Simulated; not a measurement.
# LaAs (Fm-3m): notebook, part 2 of 2

## (4) Optical spectrum, PBEsol, collinear spin, program default start

Input file input.yaml:

```yaml
crystal:
  lattice: { a: 6.151, b: 6.151, c: 6.151, alpha: 90.0, beta: 90.0, gamma: 90.0 }
  space_group: 225
  setting: { hermann_mauguin: Fm-3m }
  reduce_to_primitive: true
  atoms:
    - { symbol: La, position: [0.5, 0.0, 0.0] }
    - { symbol: As, position: [0.0, 0.0, 0.0] }
kpoints:
  mp_grid: { grid: [8, 8, 8] }
scf:
  occupations: { method: gaussian, width: 0.1 }
hamiltonian:
  xc: pbesol
  pseudopotentials: { kind: all_electron, lapw: { basis_error: 0.0005 } }
magnetization:
  spin_polarized: true
  initial_magnetization: 1.0
  spin_locking: { lock_magnetization: hard }
output:
  eigenvalues: true
  optics:
    e_range: [0, 20]
    de: 0.1
    sigma: 0.2
    nscf_kmesh: { grid: [8, 8, 8] }
```

Potentials or basis: all-electron LAPW, scalar-relativistic.

On the command line:

```sh
$ dft run input.yaml --threads 2 --pin off --max-ram 6144MiB --backend cpu --events-out ev --progress --plain --runs-dir out
```

Log:

```text
Warning: RAYON_NUM_THREADS=2 ignored (pool sized by the plan → 2); use --threads N
crystal.space_group: 225 is read as Fm-3m: the typed cell holds La4As4 (La 4b, As 4a). Least distances (Å): La–La 4.349, La–As 3.075, As–As 4.349
crystal.space_group generates its sites in this order, which a site index counts, at these fractional coordinates of the primitive cell where crystal.reduce_to_primitive is true, and else of the cell that is read (crystal.supercell repeats the list replica by replica, and crystal.defects acts on that): 0: La [0.500000, 0.500000, 0.500000]; 1: As [0.000000, 0.000000, 0.000000];
LAPW: plane waves up to 6.971 Å⁻¹, error target 5.0e-4 eV per atom; small_component_spin mean_spin; As in spheres of 1.522 Å, 23 of its electrons in bands, Dirac shells []; La in spheres of 1.553 Å, 29 of its electrons in bands, Dirac shells [] (how accurate: hamiltonian.pseudopotentials.lapw.basis_error, Limitations)
Engine: dft, x86_64-unknown-linux-gnu
Pseudopotentials: kind: all_electron
Pseudopotential: La, LAPW, valence charge 29, lapw/all_electron/scalar/gaussian/La, Koelling and Harmon's equation, gaussian nucleus
Pseudopotential: As, LAPW, valence charge 23, lapw/all_electron/scalar/gaussian/As, Koelling and Harmon's equation, gaussian nucleus
Functional definition: PBEsol
  exchange = pbesol_x
  correlation = pbesol_c
Crystal: 2 atoms, lattice volume = 58.180 Å³
Basis set: ecut = 185.1652590792306 eV, 331 PW (Γ), exchange–correlation at level 2
Bands: 32, of which v1, the nominal top of the filled ones, is band 26 counted from 1 (25 counted from 0)
Symmetry: 48 space group operations
Space group: Fm-3m (ITA 225), of the structure as read, at distance tolerance 3.9e-5 Å
Magnetic group: BNS 225.116 (UNI 1618), of the structure as read, at distance tolerance 3.9e-5 Å
k-points: 29 of 512
Non-local potential: La, projectors of the file, none
Non-local potential: As, projectors of the file, none
Initial density: superposition of atomic densities (chi_scale 0.1, normalization cell, long waves kept (reshape's long-wave potential 0.00 eV rms))
Starting moments: Σ|m| = 1 μB on 2 of 2 sites
[... 20 lines left out ...]
SCF iter  14: F=-292502.531185 eV  HF=-292502.531185 eV  |F-HF|=2.33e-10  |Δ(HF+E_count)|=  4.66e-10  Δρ=2.29e-8 (↑2.29e-8 ↓2.17e-8)  dr2=1.55e-12  dr2_m=1.60e-14  M=1.000 μB ∫|m|=1.000 μB  ethr=5.52e-12 (applied; sched 1.00e-12)  ⟨swp⟩=2.0  Hψ=5692  notcnv=0
SCF 1 converged in 14 iterations: F = -292502.531185 eV  dr2 = 1.55e-12
NSCF: frozen V_eff on 29 k-points
the basis was enlarged: its passes take 25.9 MiB over the memory plan, 2 of 2 planned eigensolver slots
SCF converged after 14 iterations
Stability checked in part: among states of this total moment the steps that led to this state did not find it unstable. No probe was made; neither looks for a lower state of another moment (fixed_total_moment; see scf.lower_state_search)
Magnetization: 1.0000 μB (26.5000 up, 25.5000 down)
Absolute magnetization: 1.0004 μB (∫|ρ↑−ρ↓|)
Spin contamination: 0.0004 ħ² per cell (⟨S²⟩ above its minimum at these occupations)
Per-site moments (μB) at R_I (Å): [(0.29389163861197076, 1.5532418961094165), (0.3603453898593614, 1.5222580580620615)]
Free energy (F): -292502.531185 eV
Harris-Foulkes:  -292502.531185 eV  (|F-HF|=2.33e-10)
Internal energy: -292502.520446 eV  (E = F + TS)
E sigma→0 (E₀):  -292502.525815 eV
Entropy (-TS):   -0.010739 eV (-5.370 meV/atom)
Fermi energy:    12.370924 (↑ 13.505957, ↓ 11.235892) eV
--- Per-component energies (eV) ---
  E_band       = -3660.796476
  E_kinetic    = 309561.313777
  E_xc         = -7699.523942
  E_electrostatic = -594364.310280  (all electrons and nuclei)
  E_smearing   = -0.010739  (= −TS)
  E_closure    = 0.000000  (closes the sum)
  E_atoms      = -292489.817313  (free atoms, spherical and without spin; not in F)
  Σ components = -292502.531185   (vs F -292502.531185, Δ=0.00e0)
  Basis errors (estimates in eV, not in F): energy 1.9e-4 per atom: plane waves 1.8e-4 (9.7e-5 summed), levels above the bands 5.1e-106, relativity 7.7e-9, radial functions 1.5e-5, core shells 5.3e-11; eigenvalues (radial functions only) 5.5e-7; not estimated: angular momenta, meshes, grids; target (lapw.basis_error) 5.0e-4; muffin-tin radii As 1.522 Å, La 1.553 Å
--- Band table (eV; the first three rows and the last of 58) ---
  k-point 0 ↑: bands = ["-246.1747", "-179.8660", "-179.8660", "-179.8660", "-171.5632", "-115.1252", "-115.1252", "-115.1252", "-84.0280", "-84.0280", "-84.0280", "-84.0136", "-84.0136", "-22.3898", "-22.3898", "-22.3786", "-22.3786", "-22.3786", "-19.8769", "-3.4664", "-3.4664", "-3.4664", "1.7469", "11.8455", "11.8455", "11.8455", "13.4815", "13.4815", "13.4815", "14.4454", "14.4454", "14.4751"]
  k-point 1 ↑: bands = ["-246.1747", "-179.8660", "-179.8660", "-179.8660", "-171.5632", "-115.1252", "-115.1252", "-115.1252", "-84.0280", "-84.0280", "-84.0280", "-84.0136", "-84.0136", "-22.3898", "-22.3898", "-22.3786", "-22.3785", "-22.3785", "-19.8711", "-3.5764", "-3.4715", "-3.4715", "1.9417", "11.0654", "11.4021", "11.4021", "13.5027", "13.6971", "13.6971", "14.6713", "14.7014", "14.7014"]
  k-point 2 ↑: bands = ["-246.1747", "-179.8660", "-179.8660", "-179.8660", "-171.5632", "-115.1252", "-115.1252", "-115.1252", "-84.0280", "-84.0280", "-84.0280", "-84.0136", "-84.0136", "-22.3899", "-22.3899", "-22.3785", "-22.3784", "-22.3784", "-19.8569", "-3.8197", "-3.4836", "-3.4836", "2.4088", "9.8335", "10.6998", "10.6998", "13.6367", "14.1731", "14.1731", "14.8755", "14.8755", "14.8946"]
  k-point 28 ↓: bands = ["-246.1158", "-179.8067", "-179.8067", "-179.8067", "-171.5413", "-115.1001", "-115.1001", "-115.1001", "-83.9653", "-83.9653", "-83.9653", "-83.9521", "-83.9521", "-22.3539", "-22.3512", "-22.3381", "-22.3381", "-22.3377", "-19.6846", "-3.5925", "-3.5925", "-3.5207", "2.7839", "10.3276", "10.9694", "10.9694", "14.2822", "14.2822", "14.9516", "14.9516", "15.0142", "15.1172"]
```

optics.tsv:

```text
# E[eV]	eps2_interband_xx	eps2_interband_yy	eps2_interband_zz	eps2_interband_xy	eps2_interband_xz	eps2_interband_yz	eps1_interband_xx	eps1_interband_yy	eps1_interband_zz	eps1_interband_xy	eps1_interband_xz	eps1_interband_yz	eps2_xx	eps2_yy	eps2_zz	eps2_xy	eps2_xz	eps2_yz	eps1_xx	eps1_yy	eps1_zz	eps1_xy	eps1_xz	eps1_yz	loss_summed_bands_xx	loss_summed_bands_yy	loss_summed_bands_zz
[... 234 lines left out ...]
20.000000	2.757628e0	2.757628e0	2.757628e0	2.104798e-16	-1.734723e-18	3.447763e-17	7.706052e-1	7.706052e-1	7.706052e-1	-7.491899e-17	4.204949e-17	-2.313083e-17	2.757628e0	2.757628e0	2.757628e0	2.104798e-16	-1.734723e-18	3.447763e-17	6.928474e-1	6.928474e-1	6.928474e-1	-7.826407e-17	5.266023e-17	-2.025334e-17	3.410986e-1	3.410986e-1	3.410986e-1
```

Wall time 34 s (2 threads of Intel Xeon 6975P-C (Granite Rapids), shared host); peak memory 0.61 GiB.

What came out:

* Free energy: -292502.5312 eV
* Absolute moment: 1.00 μB per cell
* Site moments: La +0.29; As +0.36 μB

Dielectric function (mean over the directions given):
```tsv
energy (eV)	real part	imaginary part
0.30	3.51	53.21
0.90	9.05	3.89
1.60	5.96	4.79
2.30	7.72	5.32
3.00	5.91	8.43
3.60	8.50	7.96
4.30	2.13	7.67
5.00	3.06	5.15
5.70	0.09	8.81
6.40	-2.11	8.33
7.00	-1.98	7.15
7.70	-1.89	2.70
8.40	-1.94	1.42
9.10	-1.09	1.54
9.80	-0.23	0.59
10.40	0.56	0.93
11.10	0.12	2.00
11.80	-0.26	0.96
12.50	0.11	1.11
13.20	0.30	0.84
13.80	0.27	0.86
14.50	0.59	0.65
15.20	0.28	0.43
15.90	0.89	0.27
16.60	1.25	0.53
17.20	1.52	1.01
17.90	1.40	1.24
18.60	1.11	0.94
19.30	1.63	1.80
20.00	0.77	2.76
```

Caveat: local fields are left out; spectra need much finer meshes, so this one isn't converged; independent-particle spectra lack excitons; the total moment is fixed, so each spin has its own Fermi level. The run has no spin-orbit coupling, so splittings on La are missing.

## (5) Band structure, LDA+U (volume scaled by 0.88)

Input file input.yaml:

```yaml
crystal:
  lattice:
    - [0.0, 2.9472023541, 2.9472023541]
    - [2.9472023541, 0.0, 2.9472023541]
    - [2.9472023541, 2.9472023541, 0.0]
  atoms:
    - { symbol: La, position: [0.5, 0.5, 0.5] }
    - { symbol: As, position: [0.0, 0.0, 0.0] }
kpoints:
  mp_grid: { grid: [8, 8, 8] }
  band_path:
    path:
      - [0.0, 0.0, 0.0]
      - [0.5, 0.0, 0.5]
      - [0.5, 0.25, 0.75]
      - [0.375, 0.375, 0.75]
      - [0.0, 0.0, 0.0]
      - [0.5, 0.5, 0.5]
      - [0.625, 0.25, 0.625]
      - [0.5, 0.25, 0.75]
    npoints: 8
scf:
  occupations: { method: gaussian, width: 0.05 }
hamiltonian:
  xc: lda
  pseudopotentials: { kind: all_electron, lapw: { basis_error: 0.001 } }
  hubbard:
    sites: [{ species: La, l: f, u_eff: 5 }]
    double_counting: fll
    projectors: ortho-atomic
output:
  forces: true
  stress: true
  eigenvalues: true
  hubbard: {}
```

On the command line:

```sh
$ dft run input.yaml --threads 2 --pin off --max-ram 6144MiB --backend cpu --events-out ev --progress --plain --runs-dir out
```

It took 2.9 s on 2 threads of AMD EPYC 9R45 (Zen 5), shared host; peak memory 0.35 GiB.

Results (log left out):

* Free energy: -292378.6673 eV
* Pressure: 8.4 GPa
* Band gap along the path: none (metal or under the smearing width)

Levels at the corners of the path, in eV from the Fermi level:
| point | band 22 | band 23 | band 24 | band 25 | band 26 | band 27 | band 28 | band 29 | band 30 | band 31 |
| --- | --- | --- | --- | --- | --- | --- | --- | --- | --- | --- |
| Γ | -15.46 | -10.37 | 0.37 | 0.37 | 0.37 | 1.39 | 1.39 | 1.39 | 2.50 | 2.50 |
| X | -15.72 | -10.04 | -1.01 | -0.66 | 0.03 | 0.03 | 3.87 | 4.94 | 4.94 | 5.05 |
| W | -15.82 | -9.48 | -2.05 | -1.24 | -1.24 | 2.73 | 2.73 | 4.88 | 4.93 | 5.00 |
| K | -15.65 | -9.53 | -1.98 | -1.19 | -1.14 | 1.33 | 4.33 | 4.43 | 4.89 | 4.99 |
| Γ | -15.46 | -10.37 | 0.37 | 0.37 | 0.37 | 1.39 | 1.39 | 1.39 | 2.50 | 2.50 |
| L | -15.51 | -8.51 | -3.68 | -2.15 | -2.15 | 3.83 | 4.37 | 4.37 | 4.75 | 4.75 |
| U | -15.65 | -9.53 | -1.98 | -1.19 | -1.14 | 1.33 | 4.33 | 4.43 | 4.89 | 4.99 |
| W | -15.82 | -9.48 | -2.05 | -1.24 | -1.24 | 2.73 | 2.73 | 4.88 | 4.93 | 5.00 |

Caveat: U is the effective U less J, on atomic orbitals that reach past the spheres; spin-orbit coupling is left out, which moves the levels of the heavy elements; U without spin polarisation on a metal has little footing; the U is typed as a test and isn't derived for this compound.

## (6) The runs side by side

| task | level | potentials or basis | spin | U | fixed moment (μB) | cell | cutoff (eV) | smearing | scf algorithm | optics k mesh | broadening | basis error allowed | other keys | gap on the mesh (eV) | pressure (GPa) |
| --- | --- | --- | --- | --- | --- | --- | --- | --- | --- | --- | --- | --- | --- | --- | --- |
| density of states | PBE-PBEsol | all-electron LAPW, scalar-relativistic | off | - | - | volume scaled by 0.96 | 161 | fermi-dirac 0.05 eV | - | - | - | 0.002 eV/atom | - | none | 5.4 |
| projected density of states | PBE+D4 | all-electron LAPW, non-relativistic | off | - | - | cell stretched | 150 | fermi-dirac 0.001 eV | density_mixing | - | - | 0.001 eV/atom | scf.occupations.method = fermi_dirac; scf.occupations.width = 0.001; … | 0.48 | -6.0 |
| optical spectrum | PBEsol | all-electron LAPW, scalar-relativistic | collinear, program default start | - | 1.0 | as given | 185 | gaussian 0.1 eV | - | 8 × 8 × 8 | 0.2 eV | 0.0005 eV/atom | - | - | - |
| band structure | LDA+U | all-electron LAPW, scalar-relativistic | off | La f U = 5 eV | - | volume scaled by 0.88 | 189 | gaussian 0.05 eV | - | - | - | 0.001 eV/atom | - | - | 8.4 |

Alike in all rows: k mesh 8 × 8 × 8.

Caveats: spin-orbit coupling is left out, which moves the levels of the heavy elements (some runs); relativity is left out, which matters for the heavier elements (some runs); local fields are left out (some runs); spectra need much finer meshes, so this one isn't converged (some runs); independent-particle spectra lack excitons (some runs); the total moment is fixed, so each spin has its own Fermi level (some runs); U is the effective U less J, on atomic orbitals that reach past the spheres (some runs).

Compare energies only between runs with the same functional and basis.
